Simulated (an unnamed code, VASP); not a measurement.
Two plane-wave programs on WS2 (Tungstenite)

Contents of INCAR:

```
SYSTEM = WS2
ALGO     = Normal         ! electronic algorithm
EDIFF    = 1E-6           ! SCF threshold, eV
EDIFFG   = -0.01          ! ionic threshold
ENCUT    = 600            ! plane-wave cutoff, eV
GGA      = RE             ! functional
IBRION   = 2              ! ionic algorithm
ISIF     = 3              ! what is computed and relaxed
ISMEAR   = -1             ! smearing method
IVDW     = 12             ! dispersion correction
LASPH    = .TRUE.         ! aspherical terms in the spheres
LCHARG   = .FALSE.        ! write CHGCAR
LREAL    = .FALSE.        ! projectors in reciprocal space
LWAVE    = .FALSE.        ! write WAVECAR
NELM     = 100            ! most SCF steps
NSW      = 60             ! ionic steps
PREC     = Accurate       ! precision mode
SIGMA    = 0.05           ! smearing width, eV
```

The input KPOINTS:

```
k-points
0
G
  10 10 3
  0 0 0
```

The input POSCAR:

```
WS2
1.0
    3.1800000000      0.0000000000      0.0000000000
   -1.5900000000      2.7539607840      0.0000000000
    0.0000000000      0.0000000000     12.5000000000
W S
2 4
Direct
    0.6666666667      0.3333333333      0.7500000000
    0.3333333333      0.6666666667      0.2500000000
    0.6666666667      0.3333333333      0.3750000000
    0.3333333333      0.6666666667      0.8750000000
    0.6666666667      0.3333333333      0.1250000000
    0.3333333333      0.6666666667      0.6250000000
```

The input input.yaml:

```yaml
crystal:
  lattice:
    - [3.18, 0.0, 0.0]
    - [-1.59, 2.753960784, 0.0]
    - [0.0, 0.0, 12.5]
  atoms:
    - { symbol: W, position: [0.6666666667, 0.3333333333, 0.75] }
    - { symbol: W, position: [0.3333333333, 0.6666666667, 0.25] }
    - { symbol: S, position: [0.6666666667, 0.3333333333, 0.375] }
    - { symbol: S, position: [0.3333333333, 0.6666666667, 0.875] }
    - { symbol: S, position: [0.6666666667, 0.3333333333, 0.125] }
    - { symbol: S, position: [0.3333333333, 0.6666666667, 0.625] }
hamiltonian:
  xc: revpbe
  pseudopotentials: { kind: paw }
  dispersion: d3bj
kpoints:
  mp_grid: { grid: [10, 10, 3] }
scf:
  occupations: { method: fermi_dirac, width: 0.05 }
output:
  forces: true
  stress: true
  write_density: true
  write_potential: true
  elf: true
  volumetric_format: npy
relax:
  f_tol: 0.01
  max_steps: 40
  cell: { stress_tol: 0.05 }
```

Alike in both runs: task relaxation of cell and atoms; functional revPBE; dispersion D3(BJ); k mesh 10 × 10 × 3; occupations fermi-dirac, width 0.05 eV; no spin polarisation.

|  | VASP | unnamed code |
| --- | --- | --- |
| version | VASP 6.6.1 | unnamed code |
| potentials or method | VASP PAW PBE potentials, release 64 (W_sv, S) | unnamed-code PAW |
| plane-wave cutoff (eV) | 600 | 420 |
| valence electrons in the cell | 52 | 52 |

|  | VASP | unnamed code | unnamed code less VASP |
| --- | --- | --- | --- |
| gap on the k mesh at the Fermi level, each at its own relaxed structure (eV) | 0.82 | 0.80 | -0.018 |
| relaxed volume (Å³/atom) | 16.68 | 16.69 | +0.015 |
| relaxed cell length with the largest relative difference (Å) | 11.761 | 11.769 | +0.0077 |
| energy change over the relaxation (meV/atom) | -24 | -24 | +0.2 |

Caveats: spin-orbit coupling is left out, which moves the levels of the heavy elements; the PAW data sets were made with another functional, which shifts forces and pressure a little (VASP); an odd mesh through Γ misses points on the zone boundary, where band edges often lie (VASP); odd divisions of the mesh miss points on the zone boundary, where band edges often lie, so the gap on the mesh can be too wide (unnamed code); the plane-wave basis is chosen anew once the cell has moved, so the energies of steps on either side of that aren't comparable (unnamed code); the PAW data sets come from PBE, with cores solved anew for the run's functional, which leaves a small shift of forces and pressure (unnamed code). A hybrid or GW would open this gap; revPBE tends to underestimate it.

How long it took:

|  | VASP | unnamed code |
| --- | --- | --- |
| wall time | not given | 19 s |
| run on | 1 core | 2 threads |
| processor | Intel Xeon Platinum 8488C (Sapphire Rapids) | Arm Neoverse V1 |
| launch command | `mpirun -np 1 vasp_std > vasp.out` | `dft run input.yaml --threads 2 --pin off --max-ram 5120MiB --backend cpu --events-out ev --progress --plain --runs-dir out` |

Each run was timed once on a host shared with other jobs, which can slow it. The unnamed code's time covers its whole relaxation, of 7 steps. The unnamed code was a development build. These times show the scale of the cost.
